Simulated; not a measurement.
Crystal: InAs.

```
CELL_PARAMETERS angstrom
0.00000 2.87730 2.87730
2.87730 0.00000 2.87730
2.87730 2.87730 0.00000
ATOMIC_POSITIONS crystal
In 0.50000 0.50000 0.50000
As 0.00000 0.00000 0.00000
```

Measurements of this composition are mostly on another form, of space group No. 216.

- Program: an electronic-structure code
- Task: relaxation of cell and atoms
- Functional: RPBE
- Dispersion: D3(BJ)
- Potentials or basis: built-in PAW
- Cutoff: 420 eV (not typed: the program's choice for these potentials)
- k mesh: 8 × 8 × 8
- Occupations: fermi-dirac, width 0.05 eV
- Spin: no spin polarisation

At the start: volume 23.82 Å³/atom.

Q: Where does the relaxation end?

A: It ends after 6 steps and the volume is 19.12 Å³/atom (-19.7 %); space group Fm-3m (No. 225, to 0.05 Å).

The path:
```
step  energy change (eV)  largest force (eV/Å)  volume (Å³)
   1              0.0000                0.0000        47.64
   2             -0.4833                0.0000        41.01
   3             -0.5257                0.0000        36.75
   4             -0.5473                0.0000        38.34
   5             -0.5474                0.0000        38.23
   6             -0.5447                0.0000        38.23
```

Final structure:
```
CELL_PARAMETERS angstrom
0.00000 2.67387 2.67387
2.67387 0.00000 2.67387
2.67387 2.67387 0.00000
ATOMIC_POSITIONS crystal
In 0.50000 0.50000 0.50000
As 0.00000 0.00000 0.00000
```

Caveat: the volume moved by over 15 %; the plane-wave basis is chosen anew once the cell has moved, so the energies of steps on either side of that aren't comparable; pairwise dispersion overbinds metals, which lowers pressure and volume; the PAW data sets come from PBE, with cores solved anew for the run's functional, which leaves a small shift of forces and pressure.

Cost: the RPBE+D3(BJ) cell relaxation behind this (2 atoms in its input) took 2 s on 2 threads of AMD EPYC 9R45 (Zen 5), with a peak memory of 0.4 GiB. Command: `dft run input.yaml --threads 2 --pin off --max-ram 5632MiB --backend cpu --events-out ev --progress --plain --runs-dir out`. The host was shared, so the time is rough. The program was a development build.
